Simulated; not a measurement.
# MnS (Fm-3m): further runs

One crystal, MnS, is run at these levels: PBEsol+D4, PBE; tasks: relaxation of cell and atoms, single point.

Program: an electronic-structure code. These are calculated values, not measurements. Logs are shortened: lines on timing, memory, paths and dates and some standing lists are left out, and cuts for length are marked.

### Step 1. Starting point

The structure is cubic, space group Fm-3m (No. 225). The conventional cell has a = 5.209 Å, b = 5.209 Å, c = 5.209 Å, α = 90.00°, β = 90.00°, γ = 90.00°. Mn (site symmetry m-3m) is surrounded by 6 S at 2.60 Å. S (site symmetry m-3m) is surrounded by 6 Mn at 2.60 Å.

### Step 2. Relaxation of cell and atoms, PBEsol+D4, collinear spin, ferromagnetic start

Input file input.yaml:

```yaml
crystal:
  lattice:
    - [0.0, 2.6045, 2.6045]
    - [2.6045, 0.0, 2.6045]
    - [2.6045, 2.6045, 0.0]
  atoms:
    - { symbol: Mn, position: [0.0, 0.0, 0.0], spin: 4.0 }
    - { symbol: S, position: [0.5, 0.5, 0.5] }
kpoints:
  mp_grid: { grid: [9, 9, 9] }
scf:
  occupations: { method: fermi_dirac, width: 0.05 }
hamiltonian:
  xc: pbesol
  dispersion: d4
  pseudopotentials: { kind: all_electron, lapw: { basis_error: 0.001 } }
magnetization:
  spin_polarized: true
output:
  forces: true
  stress: true
relax:
  f_tol: 0.02
  max_steps: 60
  cell: {}
```

Potentials or basis: all-electron LAPW, scalar-relativistic.

Launch:

```console
$ dft run input.yaml --threads 2 --pin off --max-ram 6144MiB --backend cpu --events-out ev --progress --plain --runs-dir out
```

Log:

```text
Warning: RAYON_NUM_THREADS=2 ignored (pool sized by the plan → 2); use --threads N
The last accepted step is kept in <dir> (removed where the run ends without a failure and the disk answers)
LAPW: plane waves up to 7.791 Å⁻¹, error target 1.0e-3 eV per atom; small_component_spin mean_spin; S in spheres of 1.131 Å, 14 of its electrons in bands, Dirac shells []; Mn in spheres of 1.395 Å, 15 of its electrons in bands, Dirac shells [] (how accurate: hamiltonian.pseudopotentials.lapw.basis_error, Limitations)
Engine: dft, aarch64-unknown-linux-gnu
Pseudopotentials: kind: all_electron
Pseudopotential: Mn, LAPW, valence charge 15, lapw/all_electron/scalar/gaussian/Mn, Koelling and Harmon's equation, gaussian nucleus
Pseudopotential: S, LAPW, valence charge 14, lapw/all_electron/scalar/gaussian/S, Koelling and Harmon's equation, gaussian nucleus
Functional definition: PBEsol
  exchange = pbesol_x
  correlation = pbesol_c
Crystal: 2 atoms, lattice volume = 35.335 Å³
Basis set: ecut = 231.29369202568284 eV, 283 PW (Γ), exchange–correlation at level 2
Bands: 21, of which v1, the nominal top of the filled ones, is band 15 counted from 1 (14 counted from 0)
Symmetry: 48 space group operations
Space group: Fm-3m (ITA 225), of the structure as read, at distance tolerance 3.3e-5 Å
Magnetic group: BNS 225.116 (UNI 1618), of the structure as read, at distance tolerance 3.3e-5 Å
k-points: 35 of 729
Non-local potential: Mn, projectors of the file, none
Non-local potential: S, projectors of the file, none
Initial density: superposition of atomic densities (chi_scale 0.1, normalization cell, long waves kept (reshape's long-wave potential 0.00 eV rms))
Starting moments: Σ|m| = 4 μB on 1 of 2 sites
Initial wavefunctions: plane waves of lowest kinetic energy (no species holds an atomic orbital)
Functional: x = pbesol(κ = 0.804, μ = 0.12345679012345678), c = pbesol(β = 0.046)
iter 1 solved again at ethr=6.88e-4 eV; its pass at ethr=1.00e-1 eV (dr2=1.99e-1 eV) is discarded
SCF iter   1: F=—  HF=-42344.580070 eV  |F-HF|=—  |Δ(HF+E_count)|=         —  Δρ=1.37e-2 (↑1.24e-2 ↓1.37e-2)  dr2=2.00e-1  dr2_m=2.65e-2  M=4.407 μB ∫|m|=4.407 μB  β_m=0.30  ethr=6.88e-4  ⟨swp⟩=2.2  Hψ=9787  notcnv=0
Mixer restart at iter 1: flushing history
preconditioner: auto → Kerker (q_TF=auto, 2.640 Å⁻¹)  [metal: Δε(μ)=0.064 eV  Ē_g=9.214 eV  σ=0.050 eV  W_gap=0.29  n_scr=14 (ndim 8)  ℏωp=22.5 eV  f_vac=0.000  D(μ)=1.55/eV (n_scr^D=14)]
spin=Collinear: Kerker preconditioning applied to the charge; magnetization (m = ρ↑ − ρ↓) channel mixes plain (no charge-response kernel on spin).
SCF iter   2: F=—  HF=-42344.892473 eV  |F-HF|=—  |Δ(HF+E_count)|=         —  Δρ=1.78e-2 (↑1.44e-2 ↓1.78e-2)  dr2=2.39e-1  dr2_m=5.27e-2  M=4.726 μB ∫|m|=4.727 μB  β_m=0.30  ethr=6.88e-4  ⟨swp⟩=2.0  Hψ=4332  notcnv=0
Mixer restart at iter 2: flushing history
SCF iter   3: F=—  HF=-42344.842064 eV  |F-HF|=—  |Δ(HF+E_count)|=   5.04e-2  Δρ=1.27e-2 (↑1.03e-2 ↓1.27e-2)  dr2=1.41e-1  dr2_m=2.45e-2  M=4.715 μB ∫|m|=4.715 μB  β_m=0.61  ethr=6.88e-4  ⟨swp⟩=2.0  Hψ=4334  notcnv=0
iter 4 solved again at ethr=4.13e-5 eV; its pass at ethr=4.87e-4 eV (dr2=1.20e-2 eV) is discarded
SCF iter   4: F=—  HF=-42344.805521 eV  |F-HF|=—  |Δ(HF+E_count)|=   3.65e-2  Δρ=2.31e-3 (↑2.31e-3 ↓2.22e-3)  dr2=1.20e-2  dr2_m=2.51e-5  M=4.696 μB ∫|m|=4.696 μB  β_m=0.81  ethr=4.13e-5  ⟨swp⟩=2.0  Hψ=7283  notcnv=0
SCF iter   5: F=—  HF=-42344.807182 eV  |F-HF|=—  |Δ(HF+E_count)|=         —  Δρ=8.90e-4 (↑8.90e-4 ↓7.13e-4)  dr2=1.34e-3  dr2_m=2.79e-5  M=4.688 μB ∫|m|=4.688 μB  β_m=0.81  ethr=4.12e-5  ⟨swp⟩=2.0  Hψ=4060  notcnv=0
the basis was enlarged: its passes take 1.1 MiB over the memory plan, 2 of 2 planned eigensolver slots
SCF iter   6: F=—  HF=-42344.807402 eV  |F-HF|=—  |Δ(HF+E_count)|=   2.21e-4  Δρ=3.85e-4 (↑3.45e-4 ↓3.85e-4)  dr2=1.40e-4  dr2_m=1.84e-6  M=4.685 μB ∫|m|=4.685 μB  β_m=0.59  ethr=4.62e-6  ⟨swp⟩=2.5  Hψ=4112  notcnv=0
SCF iter   7: F=—  HF=-42344.806755 eV  |F-HF|=—  |Δ(HF+E_count)|=   6.47e-4  Δρ=9.30e-5 (↑8.59e-5 ↓9.30e-5)  dr2=1.06e-5  dr2_m=1.74e-7  M=4.686 μB ∫|m|=4.686 μB  β_m=0.62  ethr=4.83e-7  ⟨swp⟩=3.0  Hψ=4249  notcnv=0
SCF iter   8: F=—  HF=-42344.806757 eV  |F-HF|=—  |Δ(HF+E_count)|=   2.52e-6  Δρ=5.34e-5 (↑4.77e-5 ↓5.34e-5)  dr2=3.05e-6  dr2_m=3.41e-8  M=4.685 μB ∫|m|=4.685 μB  β_m=0.81  ethr=3.65e-8  ⟨swp⟩=2.0  Hψ=4047  notcnv=0
SCF iter   9: F=—  HF=-42344.806760 eV  |F-HF|=—  |Δ(HF+E_count)|=   2.54e-6  Δρ=7.51e-6 (↑7.51e-6 ↓7.18e-6)  dr2=5.64e-8  dr2_m=3.23e-10  M=4.685 μB ∫|m|=4.685 μB  β_m=0.91  ethr=1.05e-8  ⟨swp⟩=2.8  Hψ=4154  notcnv=0
SCF iter  10: F=-42344.806760 eV  HF=-42344.806760 eV  |F-HF|=3.03e-9  |Δ(HF+E_count)|=   6.28e-8  Δρ=1.42e-6 (↑1.29e-6 ↓1.42e-6)  dr2=3.64e-9  dr2_m=6.48e-12  M=4.685 μB ∫|m|=4.685 μB  ethr=1.94e-10  ⟨swp⟩=2.9  Hψ=4199  notcnv=0
SCF 1 converged in 10 iterations: F = -42344.806760 eV  dr2 = 3.64e-9
[... 68 lines left out ...]
relax step   5: F+E_penalty+E_count = -42345.03079824 eV  Δ(F+E_penalty+E_count) = -2.268e-3 eV  max|allowed force component| = 1.302e-29 eV/Å  Δτ_max = 0.0000 Å  P = +0.426 GPa  Ω = 28.795 Å³  (7 SCF iters, accepted)
Crystal: 2 atoms, lattice volume = 28.910 Å³
Basis set: ecut = 264.40055611734743 eV, 283 PW (Γ), exchange–correlation at level 2
iter 1 solved again at ethr=2.93e-8 eV; its pass at ethr=1.00e-1 eV (dr2=8.50e-6 eV) is discarded
SCF iter   1: F=—  HF=-42345.030959 eV  |F-HF|=—  |Δ(HF+E_count)|=         —  Δρ=2.41e-4 (↑1.77e-4 ↓2.41e-4)  dr2=3.62e-6  dr2_m=1.13e-5  M=3.937 μB ∫|m|=3.944 μB  β_m=0.65  ethr=2.93e-8  ⟨swp⟩=4.4  Hψ=8038  notcnv=0
preconditioner: auto → none  [metal: Δε(μ)=0.047 eV  Ē_g=10.449 eV  σ=0.050 eV  W_gap=0.23  n_scr=0 (ndim 8)  ℏωp=24.9 eV  f_vac=0.000  D(μ)=0.96/eV (n_scr^D=8)]
SCF iter   2: F=—  HF=-42345.030949 eV  |F-HF|=—  |Δ(HF+E_count)|=   9.67e-6  Δρ=8.80e-5 (↑6.32e-5 ↓8.80e-5)  dr2=5.01e-7  dr2_m=1.46e-6  M=3.937 μB ∫|m|=3.944 μB  β_m=0.62  ethr=1.25e-8  ⟨swp⟩=2.3  Hψ=3888  notcnv=0
iter 3 solved again at ethr=1.53e-10 eV; its pass at ethr=1.73e-9 eV (dr2=4.43e-8 eV) is discarded
SCF iter   3: F=—  HF=-42345.030949 eV  |F-HF|=—  |Δ(HF+E_count)|=   3.17e-7  Δρ=2.76e-5 (↑2.76e-5 ↓1.80e-5)  dr2=4.43e-8  dr2_m=1.36e-7  M=3.937 μB ∫|m|=3.944 μB  β_m=0.54  ethr=1.53e-10  ⟨swp⟩=2.0  Hψ=6967  notcnv=0
SCF iter   4: F=—  HF=-42345.030949 eV  |F-HF|=—  |Δ(HF+E_count)|=   7.86e-7  Δρ=5.18e-6 (↑2.31e-6 ↓5.18e-6)  dr2=4.30e-9  dr2_m=3.59e-9  M=3.937 μB ∫|m|=3.944 μB  β_m=0.52  ethr=1.53e-10  ⟨swp⟩=3.0  Hψ=4272  notcnv=0
SCF iter   5: F=-42345.030949 eV  HF=-42345.030949 eV  |F-HF|=5.81e-8  |Δ(HF+E_count)|=   6.97e-8  Δρ=6.00e-6 (↑1.20e-6 ↓6.00e-6)  dr2=1.84e-8  dr2_m=2.20e-9  M=3.937 μB ∫|m|=3.944 μB  ethr=1.48e-11  ⟨swp⟩=3.0  Hψ=4235  notcnv=0
SCF 6 converged in 5 iterations: F = -42345.030949 eV  dr2 = 1.84e-8
relax step   6: F+E_penalty+E_count = -42345.03094872 eV  Δ(F+E_penalty+E_count) = -1.505e-4 eV  max|allowed force component| = 2.498e-30 eV/Å  Δτ_max = 0.0000 Å  P = -0.008 GPa  Ω = 28.910 Å³  (5 SCF iters, accepted)
iter 1 solved again at ethr=1.00e-12 eV; its pass at ethr=1.00e-1 eV (dr2=1.06e-10 eV) is discarded
SCF iter   1: F=—  HF=-42345.030948 eV  |F-HF|=—  |Δ(HF+E_count)|=         —  Δρ=2.32e-6 (↑1.97e-6 ↓2.32e-6)  dr2=1.06e-10  dr2_m=1.20e-9  M=3.937 μB ∫|m|=3.944 μB  β_m=0.65  ethr=2.94e-12 (applied; sched 1.00e-12)  ⟨swp⟩=5.4  Hψ=7997  notcnv=0
preconditioner: auto → none  [metal: Δε(μ)=0.047 eV  Ē_g=10.450 eV  σ=0.050 eV  W_gap=0.23  n_scr=0 (ndim 8)  ℏωp=24.9 eV  f_vac=0.000  D(μ)=0.96/eV (n_scr^D=8)]
SCF iter   2: F=—  HF=-42345.030948 eV  |F-HF|=—  |Δ(HF+E_count)|=   1.71e-8  Δρ=1.72e-6 (↑1.01e-6 ↓1.72e-6)  dr2=2.78e-10  dr2_m=4.84e-10  M=3.937 μB ∫|m|=3.944 μB  β_m=0.65  ethr=2.94e-12 (applied; sched 1.00e-12)  ⟨swp⟩=3.0  Hψ=4271  notcnv=0
SCF iter   3: F=-42345.030948 eV  HF=-42345.030948 eV  |F-HF|=8.17e-9  |Δ(HF+E_count)|=   1.16e-8  Δρ=2.56e-6 (↑4.49e-7 ↓2.56e-6)  dr2=3.28e-9  dr2_m=3.95e-10  M=3.937 μB ∫|m|=3.944 μB  ethr=2.77e-12 (applied; sched 1.00e-12)  ⟨swp⟩=3.0  Hψ=4217  notcnv=0
SCF 7 converged in 3 iterations: F = -42345.030948 eV  dr2 = 3.28e-9
relax step   7: F+E_penalty+E_count = -42345.03094848 eV  Δ(F+E_penalty+E_count) = +2.379e-7 eV  max|allowed force component| = 2.605e-30 eV/Å  Δτ_max = 0.0000 Å  P = -0.007 GPa  Ω = 28.910 Å³  stress off target by 7.30e-3 GPa  SCF on the basis re-selected at this cell (its energy is not comparable with the rows above)  (3 SCF iters)
basis re-selected at this cell: Δ(F+E_penalty+E_count) = +2.379e-7 eV, ΔP = +0.000 GPa vs the last step (what re-selecting the basis moved, after the strain that the cell walked since its last selection, with what the two solves' SCF thresholds leave and, on support functions, any second-order correction that the steps lacked; it is no measure of the basis error at this ecutwfc). This SCF's stress stands 7.30e-3 GPa from its target on what of the cell is left free (relax.cell.stress_tol is 5.00e-2 GPa) and its largest allowed force component is 2.60e-30 eV/Å (relax.f_tol is 2.00e-2 eV/Å): within both
SCF converged after 3 iterations
Magnetization: 3.9370 μB (16.4685 up, 12.5315 down)
Absolute magnetization: 3.9439 μB (∫|ρ↑−ρ↓|)
Spin contamination: 0.0461 ħ² per cell (⟨S²⟩ above its minimum at these occupations)
Per-site moments (μB) at R_I (Å): [(3.722066852853443, 1.3050985557596855), (0.08347587751995711, 1.0578093846957852)]
Free energy (F): -42345.030948 eV
Harris-Foulkes:  -42345.030948 eV  (|F-HF|=8.17e-9)
Internal energy: -42345.022852 eV  (E = F + TS)
E sigma→0 (E₀):  -42345.026900 eV
Entropy (-TS):   -0.008097 eV (-4.048 meV/atom)
Fermi energy:    14.085987 eV
--- Per-component energies (eV) ---
  E_band       = -1428.954317
  E_kinetic    = 42787.015938
  E_xc         = -2076.373494
  E_electrostatic = -83055.111359  (all electrons and nuclei)
  E_disp       = -0.553936  (pairwise vdW)
  E_smearing   = -0.008097  (= −TS)
  E_closure    = 0.000000  (closes the sum)
  E_atoms      = -42329.124486  (free atoms, spherical and without spin; not in F)
  Σ components = -42345.030948   (vs F -42345.030948, Δ=0.00e0)
  Basis errors (estimates in eV, not in F): energy 4.6e-4 per atom: plane waves 4.1e-4 (2.3e-4 summed), levels above the bands 5.7e-71, relativity 1.5e-8, radial functions 5.3e-5, core shells 3.8e-9; eigenvalues (radial functions only) 1.4e-6; not estimated: angular momenta, meshes, grids; target (lapw.basis_error) 1.0e-3; muffin-tin radii S 1.058 Å, Mn 1.305 Å
--- Forces (eV/Å), atoms counted from 1 ---
  atom   1  Mn    -0.00000000    -0.00000000    -0.00000000
  atom   2  S      0.00000000     0.00000000     0.00000000
  max |Σ_I F_I| component: 4.52e-30 eV/Å
--- Stress (GPa, compression-positive) ---
       -0.007303      -0.000000      -0.000000
       -0.000000      -0.007303      -0.000000
       -0.000000      -0.000000      -0.007303
  P = ⅓ Tr σ = -0.0073 GPa (-0.073 kbar)
--- Relaxed structure (6 steps of the walk, 6 accepted, 1 SCFs on fresh bases) ---
  F+E_penalty+E_count = -42345.03094848 eV   max|allowed force component| = 2.605e-30 eV/Å   (the final SCF, on the basis selected at the relaxed cell)
  cell:  # Å, volume = 28.9105 Å³
    - [-5.493447859109418e-34, 2.435987603778911, 2.4359876037789117]
    - [2.435987603778911, 3.5667603091707723e-34, 2.4359876037789117]
    - [2.435987603778911, 2.435987603778911, -2.8820698061065683e-34]
  atoms:
    - { symbol: Mn, position: [1.676114880889865e-33, -2.3662798318445408e-33, 3.94379971974127e-34] }
    - { symbol: S, position: [0.5, 0.5, 0.5] }
```

Run time: 34 s. Hardware: 2 threads of Arm Neoverse V2, shared host; peak memory 0.41 GiB.

What came out:

* Free energy: -42345.0309 eV
* Relaxed volume: 14.46 Å³/atom
* Relaxed cell: a = 3.445 Å, b = 3.445 Å, c = 3.445 Å, α = 60.00°, β = 60.00°, γ = 60.00°
* Space group after relaxing (to 0.05 Å): Fm-3m (No. 225)
* Energy gained by relaxing: 112.1 meV/atom
* Ionic steps: 7
* Pressure after relaxing: 0.0 GPa
* Net moment: 3.94 μB per cell
* Absolute moment: 3.94 μB per cell
* Site moments: Mn +3.72; S +0.08 μB

Step by step:
| step | energy change (eV) | largest force (eV/Å) | volume (Å³) |
| --- | --- | --- | --- |
| 1 | 0.0000 | 0.0000 | 35.33 |
| 2 | -0.1590 | 0.0000 | 31.84 |
| 3 | -0.2130 | 0.0000 | 27.93 |
| 4 | -0.2218 | 0.0000 | 29.37 |
| 5 | -0.2240 | 0.0000 | 28.80 |
| 6 | -0.2242 | 0.0000 | 28.91 |
| 7 | -0.2242 | 0.0000 | 28.91 |

Final structure:
```
Mn S
1.0
     0.00000    2.43599    2.43599
     2.43599    0.00000    2.43599
     2.43599    2.43599    0.00000
Mn S
1 1
Direct
  0.00000 0.00000 0.00000
  0.50000 0.50000 0.50000
```

Caveat: the volume moved by over 15 %; the volume moved by -18 % from the deposited cell, more than functionals usually miss; a cell with one magnetic atom can't hold antiferromagnetic order, which such compounds often take.

### Step 3. Single point, PBE, collinear spin, ferromagnetic start

Edit input.yaml of step 2 so:

```diff
@@ -11,6 +11,5 @@
 scf:
-  occupations: { method: fermi_dirac, width: 0.05 }
+  occupations: { method: gaussian, width: 0.05 }
 hamiltonian:
-  xc: pbesol
-  dispersion: d4
+  xc: pbe
   pseudopotentials: { kind: all_electron, lapw: { basis_error: 0.001 } }
@@ -21,5 +20,2 @@
   stress: true
-relax:
-  f_tol: 0.02
-  max_steps: 60
-  cell: {}
+  eigenvalues: true
```

Potentials or basis: all-electron LAPW, scalar-relativistic.

Launch:

```console
$ dft run input.yaml --threads 2 --pin off --max-ram 6144MiB --backend cpu --events-out ev --progress --plain --runs-dir out
```

It took 8.4 s on 2 threads of Arm Neoverse V1, shared host; peak memory 0.38 GiB.

The run converged. Its results:

```
Free energy            : -42391.7421 eV
Pressure               : -2.8 GPa
Band gap on the k mesh : none (metal or under the smearing width)
Net moment             : 4.72 μB per cell
Absolute moment        : 4.72 μB per cell
Site moments           : Mn +4.44; S +0.15 μB
```

Levels at points of the mesh, in eV from the Fermi level:
Spin up:
| k point | band 15 | band 16 | band 17 | band 18 | band 19 | band 20 |
| --- | --- | --- | --- | --- | --- | --- |
| (0.00, 0.00, 0.00) | -1.88 | -1.88 | -1.88 | 1.70 | 8.51 | 8.51 |
Spin down:
| k point | band 8 | band 9 | band 10 | band 11 | band 12 | band 13 | band 14 | band 15 | band 16 | band 17 |
| --- | --- | --- | --- | --- | --- | --- | --- | --- | --- | --- |
| (0.00, 0.00, 0.00) | -46.10 | -14.29 | -1.66 | -1.66 | -1.66 | 0.33 | 0.33 | 0.33 | 0.38 | 0.38 |

Caveat: a cell with one magnetic atom can't hold antiferromagnetic order, which such compounds often take; semilocal functionals often make such compounds metallic where correlation or magnetic order opens a gap, which also shifts bond lengths.
